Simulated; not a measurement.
# MgTl: enthalpy against pressure

MgTl, Pm-3m, a = 3.622 Å. The structure is a COD entry; whether it is the stable form wasn't checked. The program: PBEsol, PAW, 420 eV, Γ-centred 12×12×12 mesh on 2 atoms, Gaussian smearing 0.10 eV; no spin polarisation. Cell and atoms are relaxed at each pressure, and no other structure is tried, so the rows at high pressure may lie past a change of phase. y is the enthalpy over the state at zero pressure; there V0 = 23.768 Å³/atom. The pressures are the targets, met within 0.07 GPa.

| P (GPa) | y (eV/atom) |
| --- | --- |
| -3.0 | -0.4651 |
| 0.0 | 0.0000 |
| 3.0 | 0.4304 |
| 8.0 | 1.0975 |
| 15.0 | ? |
| 30.0 | 3.6324 |
| 60.0 | 6.5639 |

Fit y = c1 P + c2 P² + c3 P³ to the other rows, say what c1 and c2 mean, and predict the missing value.

Least squares on the rows shown. y = 0.14668 P − 0.0010888 P² + 7.7917×10⁻⁶ P³. Since dH/dP = V, c1 is V0: 0.14668 eV/GPa × 160.2 = 23.498 Å³ against 23.768; c2 = −V0/(2B0) gives B0 = 67 GPa, where a Birch–Murnaghan fit to the volumes of the same runs (not shown) gives 40 GPa: a cubic over this range folds the higher terms into c2. Above P = −c2/(3 c3) = 47 GPa the cubic's slope, the volume, would rise with pressure, so the form fails there. At P = 15.0 the fit asked for gives 1.9815 eV/atom. The run gave 1.9595 eV/atom, so the fit is 0.0220 eV/atom too high, 0.31 % of the span of the series, against an rms of 0.0082 eV/atom on the fitted rows. With a term in P⁴ added, a fit to the same known rows predicts 1.9473 eV/atom, a smaller miss on the other side.

The mesh isn't the same in all rows (12×12×12, 14×14×14). Spin–orbit coupling is left out, which can shift energies with elements as heavy as these.

Timing: 7 of the runs behind this (inputs of 2 atoms) took 6.5 to 19 s of wall time each (median 14 s), on one thread of Arm Neoverse V1. Of these: PBEsol cell relaxation, 15 s. Launch command: `dft run input.yaml --threads 1 --pin off --max-ram 2560MiB --backend cpu --events-out ev --progress --plain --runs-dir out`. The hosts were shared, and the program was a development build.
